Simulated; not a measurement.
## Carriers in KNbO$_{3}$ (P4mm)

```yaml
crystal:
  lattice:
    - [3.97531, 0.00000, 0.00000]
    - [0.00000, 3.97531, 0.00000]
    - [0.00000, 0.00000, 4.10759]
  atoms:
    - { symbol: K, position: [0.00000, 0.00000, 0.01433] }
    - { symbol: Nb, position: [0.50000, 0.50000, 0.49721] }
    - { symbol: O, position: [0.50000, 0.50000, 0.04801] }
    - { symbol: O, position: [0.50000, 0.00000, 0.54122] }
    - { symbol: O, position: [0.00000, 0.50000, 0.54122] }
```

Conventional cell: a = 3.975 Å, b = 3.975 Å, c = 4.108 Å, α = 90.00°, β = 90.00°, γ = 90.00°. Around K (atom 1) lie 12 O at 2.78 to 2.94 Å. Around Nb (atom 2) lie 5 O at 1.85 to 2.00 Å. O (atom 3) has 1 Nb at 1.85 Å as nearest neighbours. O (atom 4) is surrounded by 2 Nb at 2.00 Å.

Level of theory, where no other is named: r²SCAN, all-electron LAPW, scalar-relativistic. k mesh 6×6×6, fixed occupations, basis error target 1 meV/atom. The cell was relaxed by PAW under this functional.

Extrema are searched on a 8×8×8 mesh and refined by Newton steps; masses come from band slopes 0.005 Å⁻¹ away, 1/m* = (1/ħ²) d²E/dk², negative for holes (the finite step makes the lightest masses up to about 3 % heavy). k is in units of the reciprocal vectors.

Problem. Where are the band edges, and is the gap direct?

Solution. The valence maximum lies at A (-0.500, -0.500, -0.500) and the conduction minimum at Gamma (0.000, 0.000, 0.000), so the generalised Kohn-Sham gap of 1.995 eV is indirect; the least direct gap on the mesh is 2.902 eV.

Problem. What are the electron masses at the edge?

Solution. The principal masses are 0.293, 0.293, 9.88 mₑ. One valley has a density-of-states mass (m₁m₂m₃)^(1/3) = 0.948; the direction-averaged conductivity mass 3/Σ(1/mᵢ) is 0.434 mₑ.

Problem. What are the hole masses at the edge?

Solution. The principal masses are 1.01, 1.01, 30.3 mₑ. One valley has a density-of-states mass (m₁m₂m₃)^(1/3) = 3.14; the direction-averaged conductivity mass 3/Σ(1/mᵢ) is 1.49 mₑ.

Problem. Along the Cartesian direction x+y+z the conduction slope is 0.08784 eV·Å one step out. What is it four steps out, and what does that say?

Solution. 0.3504 eV·Å, 3.989 times the first; a parabola would give 4, so the band is nearly parabolic here.

Problem. What electronic dielectric constant and refractive index follow from the same bands (independent particles)?

Solution. ε∞ = (5.38, 5.38, 4.84), so n ≈ √ε∞ = 2.28 (mean over directions) well under the gap and the normal reflectivity is ((n − 1)/(n + 1))² = 0.152. Local fields, left out here, lower ε∞ by several per cent.

Problem. What gap does PAW give in the same cell?

Solution. 2.003 eV, 8 meV from the LAPW value.

Known limits: no spin-orbit coupling on heavy atoms; semilocal gaps are low, and what follows the gap (onsets, screening, light masses) shifts with it; the frozen-core PAW files of the compared runs were fitted under PBE, their cores solved anew for this functional.

Cost: 3 timed runs behind this (inputs of 5 atoms) needed 6.5 s to 2.6 min of wall time each, on 2 threads of Intel Xeon Platinum 8488C (Sapphire Rapids). Of these: r2SCAN band structure, 2.6 min. Launch command: `dft run input.yaml --threads 2 --pin off --max-ram 6144MiB --backend cpu --events-out ev --progress --plain --runs-dir out`. The hosts were shared, so the times are rough. The program was a development build.
